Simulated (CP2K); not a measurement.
# HfS2 (P-3m1) in CP2K: settings compared, part 3 of 3

CP2K 2026.2. The steps go on from the part before.

**5. Band structure, TB-mBJ**

The input, hfs2_bands.inp:

```
&GLOBAL
  PROJECT hfs2_bands
  RUN_TYPE ENERGY
  PRINT_LEVEL LOW
&END GLOBAL
&FORCE_EVAL
  METHOD QS
  &DFT
    BASIS_SET_FILE_NAME BASIS_MOLOPT_UZH
    POTENTIAL_FILE_NAME POTENTIAL_UZH
    &MGRID
      CUTOFF 675
      REL_CUTOFF 60
      NGRIDS 4
    &END MGRID
    &QS
      METHOD GPW
      EPS_DEFAULT 1.0E-9
    &END QS
    &KPOINTS
      SCHEME MONKHORST-PACK 8 8 5
      GAMMA_CENTERED T
      SYMMETRY T
      SYMMETRY_BACKEND SPGLIB
    &END KPOINTS
    &SCF
      SCF_GUESS ATOMIC
      EPS_SCF 1.0E-6
      MAX_SCF 100
      ADDED_MOS 15
      CHOLESKY OFF
      EPS_EIGVAL 1.0E-7
      &DIAGONALIZATION ON
        ALGORITHM STANDARD
      &END DIAGONALIZATION
      &MIXING ON
        METHOD BROYDEN_MIXING
        ALPHA 0.4
        BETA 1.5
        NBUFFER 8
      &END MIXING
      &SMEAR ON
        METHOD FERMI_DIRAC
        ELECTRONIC_TEMPERATURE 300.56
      &END SMEAR
    &END SCF
    &XC
      &XC_FUNCTIONAL
        &MGGA_X_TB09
        &END MGGA_X_TB09
        &LDA_C_PW
        &END LDA_C_PW
      &END XC_FUNCTIONAL
    &END XC
    &PRINT
      &KPOINTS ON
      &END KPOINTS
      &MULLIKEN ON
      &END MULLIKEN
      &MO ON
        ENERGIES T
        OCCUPATION_NUMBERS T
        &EACH
          QS_SCF 0
        &END EACH
        ADD_LAST NUMERIC
      &END MO
      &LOWDIN ON
      &END LOWDIN
      &HIRSHFELD ON
        SHAPE_FUNCTION DENSITY
      &END HIRSHFELD
      &BAND_STRUCTURE
        FILE_NAME bands.bs
        ADDED_MOS 6
        &KPOINT_SET
          UNITS B_VECTOR
          NPOINTS 10
          SPECIAL_POINT GAMMA 0.00000000 0.00000000 0.00000000
          SPECIAL_POINT M 0.50000000 0.00000000 0.00000000
          SPECIAL_POINT K 0.33333333 0.33333333 0.00000000
          SPECIAL_POINT GAMMA 0.00000000 0.00000000 0.00000000
          SPECIAL_POINT A 0.00000000 0.00000000 0.50000000
          SPECIAL_POINT L 0.50000000 0.00000000 0.50000000
          SPECIAL_POINT H 0.33333333 0.33333333 0.50000000
          SPECIAL_POINT A 0.00000000 0.00000000 0.50000000
        &END KPOINT_SET
        &KPOINT_SET
          UNITS B_VECTOR
          NPOINTS 10
          SPECIAL_POINT L 0.50000000 0.00000000 0.50000000
          SPECIAL_POINT M 0.50000000 0.00000000 0.00000000
        &END KPOINT_SET
        &KPOINT_SET
          UNITS B_VECTOR
          NPOINTS 10
          SPECIAL_POINT K 0.33333333 0.33333333 0.00000000
          SPECIAL_POINT H 0.33333333 0.33333333 0.50000000
        &END KPOINT_SET
      &END BAND_STRUCTURE
    &END PRINT
  &END DFT
  &SUBSYS
    &CELL
      A 3.6396641800 0.0000000000 0.0000000000
      B -1.8198320900 3.1520416411 0.0000000000
      C 0.0000000000 0.0000000000 6.0555624700
      PERIODIC XYZ
    &END CELL
    &COORD
      Hf  0.0000000000 0.0000000000 0.0000000000
      S   -0.0000000002 2.1013610942 1.4294031071
      S   1.8198320902 1.0506805469 4.6261593629
    &END COORD
    &KIND Hf
      BASIS_SET TZVP-MOLOPT-PBE-GTH-q12
      POTENTIAL GTH-PBE-q12
    &END KIND
    &KIND S
      BASIS_SET TZVP-MOLOPT-PBE-GTH-q6
      POTENTIAL GTH-PBE-q6
    &END KIND
    &PRINT
      &ATOMIC_COORDINATES ON
      &END ATOMIC_COORDINATES
      &CELL ON
      &END CELL
      &SYMMETRY ON
      &END SYMMETRY
    &END PRINT
  &END SUBSYS
  &PRINT
    &FORCES ON
    &END FORCES
  &END PRINT
&END FORCE_EVAL
```

Potentials or basis: POTENTIAL_UZH Hf GTH-PBE-q12, S GTH-PBE-q6; TZVP-MOLOPT-PBE-GTH basis.

Started as:

```
$ OMP_NUM_THREADS=1 cp2k.psmp -i hfs2_bands.inp -o hfs2_bands.out
```

hfs2_bands.out:

```text

 CP2K| version string:                                       CP2K version 2026.2
 CP2K| Input file name                                            hfs2_bands.inp

 GLOBAL| Force Environment number                                              1
 GLOBAL| Basis set file name                                    BASIS_MOLOPT_UZH
 GLOBAL| Potential file name                                       POTENTIAL_UZH
 GLOBAL| MM Potential file name                                     MM_POTENTIAL
 GLOBAL| Coordinate file name                                      __STD_INPUT__
 GLOBAL| Method name                                                        CP2K
 GLOBAL| Project name                                                 hfs2_bands
 GLOBAL| Run type                                                         ENERGY
 GLOBAL| FFT library                                                       FFTW3
 GLOBAL| Diagonalization library                                       ScaLAPACK
[... 5 lines left out ...]
 GLOBAL| Total number of message passing processes                             1
 GLOBAL| Number of threads for this process                                    1
 GLOBAL| CPU model name                                                  UNKNOWN

 CELL| Volume [angstrom^3]:                                            69.471672
 CELL| Vector a [angstrom]:       3.640     0.000     0.000   |a| =     3.639664
 CELL| Vector b [angstrom]:      -1.820     3.152     0.000   |b| =     3.639664
 CELL| Vector c [angstrom]:       0.000     0.000     6.056   |c| =     6.055562
 CELL| Angle (b,c), alpha [degree]:                                    90.000000
 CELL| Angle (a,c), beta  [degree]:                                    90.000000
[... 674 lines left out ...]
 !-----------------------------------------------------------------------------!
                           Hirshfeld Charges

  #Atom  Element  Kind  Ref Charge     Population                    Net charge
      1       Hf     1      12.000         11.635                         0.365
      2       S      2       6.000          6.183                        -0.183
      3       S      2       6.000          6.183                        -0.183

  Total Charge                                                            0.000
 !-----------------------------------------------------------------------------!

 LOWDIN POPULATION ANALYSIS

 #  Atom  Element  Kind  Atomic population                           Net charge
       1     Hf       1         13.115751                             -1.115751
       2     S        2          5.442124                              0.557876
       3     S        2          5.442124                              0.557876
 # Total charge                             24.000000                  0.000000

 KPOINTS| Band Structure Calculation
 KPOINTS| Number of k-point sets                                               3
 KPOINTS| Number of added MOs/bands                                            6
 KPOINTS| Number of k-points in set    1                                      71
 KPOINTS| In units of b-vector [2pi/Bohr]
 KPOINTS| Special point     1       GAMMA     0.000000     0.000000     0.000000
 KPOINTS| Special point     2           M     0.500000     0.000000     0.000000
 KPOINTS| Special point     3           K     0.333333     0.333333     0.000000
 KPOINTS| Special point     4       GAMMA     0.000000     0.000000     0.000000
 KPOINTS| Special point     5           A     0.000000     0.000000     0.500000
 KPOINTS| Special point     6           L     0.500000     0.000000     0.500000
 KPOINTS| Special point     7           H     0.333333     0.333333     0.500000
 KPOINTS| Special point     8           A     0.000000     0.000000     0.500000
 KPOINTS| Number of k-points in set    2                                      11
 KPOINTS| In units of b-vector [2pi/Bohr]
 KPOINTS| Special point     1           L     0.500000     0.000000     0.500000
 KPOINTS| Special point     2           M     0.500000     0.000000     0.000000
 KPOINTS| Number of k-points in set    3                                      11
 KPOINTS| In units of b-vector [2pi/Bohr]
 KPOINTS| Special point     1           K     0.333333     0.333333     0.000000
 KPOINTS| Special point     2           H     0.333333     0.333333     0.500000

 ENERGY| Total FORCE_EVAL ( QS ) energy [hartree]            -60.595855791857723
```

bands.bs:

```text
# Set 1: 8 special points, 71 k-points, 33 bands
#  Special point 1          0.00000000     0.00000000     0.00000000  GAMMA
#  Special point 2          0.50000000     0.00000000     0.00000000  M
#  Special point 3          0.33333333     0.33333333     0.00000000  K
#  Special point 4          0.00000000     0.00000000     0.00000000  GAMMA
#  Special point 5          0.00000000     0.00000000     0.50000000  A
#  Special point 6          0.50000000     0.00000000     0.50000000  L
#  Special point 7          0.33333333     0.33333333     0.50000000  H
#  Special point 8          0.00000000     0.00000000     0.50000000  A
#  Point 1      Spin 1:     0.00000000     0.00000000     0.00000000       0.01408451
#   Band    Energy [eV]     Occupation
       1   -57.36168628     2.00000000
       2   -26.98226984     2.00000000
       3   -26.87310344     2.00000000
       4   -26.87310317     2.00000000
       5    -9.12508926     2.00000000
       6    -7.47694467     2.00000000
[... 25 lines left out ...]
      32    26.44590610     0.00000000
      33    29.25792735     0.00000000
#  Point 2      Spin 1:     0.05000000     0.00000000     0.00000000       0.01408451
#   Band    Energy [eV]     Occupation
       1   -57.36151108     2.00000000
       2   -26.98141618     2.00000000
       3   -26.87775167     2.00000000
       4   -26.87415473     2.00000000
       5    -9.09583118     2.00000000
[... 1396 lines left out ...]
       2   -26.98155165     2.00000000
       3   -26.87773292     2.00000000
       4   -26.87413354     2.00000000
       5    -8.93963424     2.00000000
       6    -7.74871122     2.00000000
[... 25 lines left out ...]
      32    27.32475886     0.00000000
      33    28.25974136     0.00000000
#  Point 43     Spin 1:     0.10000000     0.00000000     0.500
```

Hardware: 1 thread of Arm Neoverse V2, shared host.

What came out:

```
Band gap on the k mesh  : 1.37 eV, indirect (least direct gap 2.07 eV)
Band gap along the path : 1.35 eV, indirect (least direct gap 2.13 eV)
Mulliken charges        : Hf +1.59; S -0.79 e
Hirshfeld charges       : Hf +0.36; S -0.18 e
```

Levels at the corners of the path, in eV from the valence-band top:
```csv
point,band 8,band 9,band 10,band 11,band 12,band 13,band 14,band 15,band 16,band 17
Γ,-2.80,-2.80,-0.08,-0.08,-0.06,2.15,2.15,2.90,5.66,5.66
M,-2.80,-2.49,-2.33,-1.70,-1.25,1.49,4.19,4.26,6.53,6.59
K,-3.41,-3.41,-1.99,-1.99,-1.61,2.81,3.87,3.87,5.82,5.82
Γ,-2.80,-2.80,-0.08,-0.08,-0.06,2.15,2.15,2.90,5.66,5.66
A,-2.78,-2.78,-1.52,-0.16,-0.16,2.12,2.12,3.17,5.97,5.97
L,-3.24,-2.59,-2.24,-1.09,-0.89,1.35,4.17,4.30,6.10,6.42
H,-3.55,-3.55,-1.98,-1.75,-1.75,2.96,3.62,3.62,6.31,6.31
A,-2.78,-2.78,-1.52,-0.16,-0.16,2.12,2.12,3.17,5.97,5.97
L,-3.24,-2.59,-2.24,-1.09,-0.89,1.35,4.17,4.30,6.10,6.42
M,-2.80,-2.49,-2.33,-1.70,-1.25,1.49,4.19,4.26,6.53,6.59
K,-3.41,-3.41,-1.99,-1.99,-1.61,2.81,3.87,3.87,5.82,5.82
H,-3.55,-3.55,-1.98,-1.75,-1.75,2.96,3.62,3.62,6.31,6.31
```

Caveat: Mulliken charges move with the basis; this is a model potential without an energy functional, so only levels have meaning; the potentials were made for another functional, which shifts forces and pressure; spin-orbit coupling is left out, which moves the levels of the heavy elements; the basis of atomic orbitals isn't converged, which shifts pressures, moduli and gaps.

**6. The runs side by side**

| level | potentials or basis | smearing | EPS_DEFAULT | NGRIDS | points a segment of the path (NPOINTS) | CUTOFF of the grids | gap on the mesh (eV) | pressure (GPa) | largest force (eV/Å) |
| --- | --- | --- | --- | --- | --- | --- | --- | --- | --- |
| PBEsol | POTENTIAL_UZH Hf GTH-PBE-q12, S GTH-PBE-q6; TZVP-MOLOPT-PBE-GTH basis | fermi-dirac 0.01 eV | 1.0E-10 | 4 | 6 | 450 Ry | 1.18 | -1.7 | - |
| LDA | GTH_POTENTIALS Hf GTH-PADE-q12, S GTH-PADE-q6; TZVP-MOLOPT-PBE-GTH basis | fermi-dirac 0.0259 eV | 1.0E-9 | 5 | 6 | 450 Ry | 1.27 | -8.0 | 0.44 |
| r2SCAN | POTENTIAL_UZH Hf GTH-SCAN-q12, S GTH-SCAN-q6; TZVP-MOLOPT-SCAN-GTH basis | fermi-dirac 0.05 eV | 1.0E-10 | 4 | 10 | 675 Ry | 1.53 | -1.5 | 0.19 |
| TB-mBJ | POTENTIAL_UZH Hf GTH-PBE-q12, S GTH-PBE-q6; TZVP-MOLOPT-PBE-GTH basis | fermi-dirac 0.0259 eV | 1.0E-9 | 4 | 10 | 675 Ry | 1.37 | - | - |

Alike in all rows: task band structure; no spin polarisation; cell as given; k mesh 8 × 8 × 5.

Caveats: spin-orbit coupling is left out, which moves the levels of the heavy elements; the basis of atomic orbitals isn't converged, which shifts pressures, moduli and gaps; the potentials were made for another functional, which shifts forces and pressure (some runs); this functional lacks dispersion, which binds the layers, so the pressure and a relaxed spacing across them are unreliable (some runs); this is a model potential without an energy functional, so only levels have meaning (some runs).

Absolute energies hang on the potentials; compare differences alone.

**7. How close it comes**

Step 2. Measured gap of HfS2: 1.96 eV (indirect; quoted in “Stress-Tuned Optical Transitions in Layered 1T-MX2 (M=Hf, Zr, Sn; X=S, Se) Crystals”, 2022, pmc:9565717). This calculation gives 1.16 eV (-0.80 eV). Spin-orbit coupling on Hf is left out. The value is that of PBEsol in an atomic basis (POTENTIAL_UZH Hf GTH-PBE-q12, S GTH-PBE-q6; TZVP-MOLOPT-PBE-GTH basis), whose error adds to the functional's,, without temperature or zero-point motion. Semilocal functionals fall short of measured gaps as a rule. The cell is a database's relaxed one, not the measured one, which moves gaps too.

Step 3. Against the measured gap of HfS2, 1.96 eV (indirect; quoted in “Stress-Tuned Optical Transitions in Layered 1T-MX2 (M= Hf, Zr, Sn; X= S, Se) Crystals”, 2022, arxiv:2210.12074), the calculated 1.26 eV is off by -0.70 eV. Spin-orbit coupling on Hf is left out. The value is that of LDA in an atomic basis (GTH_POTENTIALS Hf GTH-PADE-q12, S GTH-PADE-q6; TZVP-MOLOPT-PBE-GTH basis), whose error adds to the functional's,, without temperature or zero-point motion. Semilocal functionals fall short of measured gaps as a rule. The cell is a database's relaxed one, not the measured one, which moves gaps too.

Step 4. Measured gap of HfS2: 1.96 eV (indirect; quoted in “Stress-Tuned Optical Transitions in Layered 1T-MX2 (M= Hf, Zr, Sn; X= S, Se) Crystals”, 2022, arxiv:2210.12074). This calculation gives 1.51 eV (-0.45 eV). Spin-orbit coupling on Hf is left out. The value is that of r2SCAN in an atomic basis (POTENTIAL_UZH Hf GTH-SCAN-q12, S GTH-SCAN-q6; TZVP-MOLOPT-SCAN-GTH basis), whose error adds to the functional's,, without temperature or zero-point motion. The cell is a database's relaxed one, not the measured one, which moves gaps too.

Step 5. Against the measured gap of HfS2, 1.96 eV (indirect; quoted in “Stress-Tuned Optical Transitions in Layered 1T-MX2 (M=Hf, Zr, Sn; X=S, Se) Crystals”, 2022, pmc:9565717), the calculated 1.35 eV is off by -0.61 eV. Spin-orbit coupling on Hf is left out. The value is that of TB-mBJ in an atomic basis (POTENTIAL_UZH Hf GTH-PBE-q12, S GTH-PBE-q6; TZVP-MOLOPT-PBE-GTH basis), whose error adds to the functional's,, without temperature or zero-point motion. The cell is a database's relaxed one, not the measured one, which moves gaps too.
